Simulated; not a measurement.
## Band structure of VO

```
V O
1.0
     0.00000    2.03550    2.03550
     2.03550    0.00000    2.03550
     2.03550    2.03550    0.00000
V O
1 1
Cartesian
  2.0355 2.0355 2.0355
  0.0000 0.0000 0.0000
```

Atom numbers follow the list: V1, O2.

The cell comes from COD entry 1537725, which wasn't checked; take it as a given geometry.

Semilocal functionals without U often leave such compounds metallic or with too small a gap, and the real magnetic order may differ.

Theory: DFT, PBE, all-electron LAPW, scalar-relativistic.

The runs use a Γ-centred 14×14×14 k mesh, Fermi–Dirac smearing of 0.05 eV, basis error target 1 meV/atom, spin-polarised from start moments V1 1.5 μB (the moments died away, and the run ended non-magnetic).

Points in fractions of the reciprocal vectors of this cell: Γ (0, 0, 0), X (0.5, 0, 0.5), U (0.625, 0.25, 0.625), K (0.375, 0.375, 0.75), L (0.5, 0.5, 0.5), W (0.5, 0.25, 0.75). The path joins them by straight lines in the order Γ–X–U–K–Γ–L–W–X; legs that retrace an earlier one aren't tabulated. Energies are in eV from the Fermi level.

(1) Is there a gap?

(2) List the levels between -14 and 1.5 eV at the symmetry points.

Results:

(1) none: bands cross the Fermi level, a metal.

(2) 
Γ: -5.97 (×3), -1.83 (×3), -0.56 (×2)
X: -9.04, -6.91 (×2), -4.36, 0.51, 1.19 (×2), 1.48
U: -8.85, -8.82, -7.75, -2.20, 0.73, 0.79
K: -8.85, -8.82, -7.75, -2.20, 0.73, 0.79
L: -10.91, -8.51 (×2), 0.40 (×2), 0.43
W: -8.55 (×2), -8.53, -0.84 (×2), 1.19, 1.26

Time and hardware: the run behind this (2 atoms in its input) took 2.1 min of wall time on one thread (processor not recorded). The program was a development build.
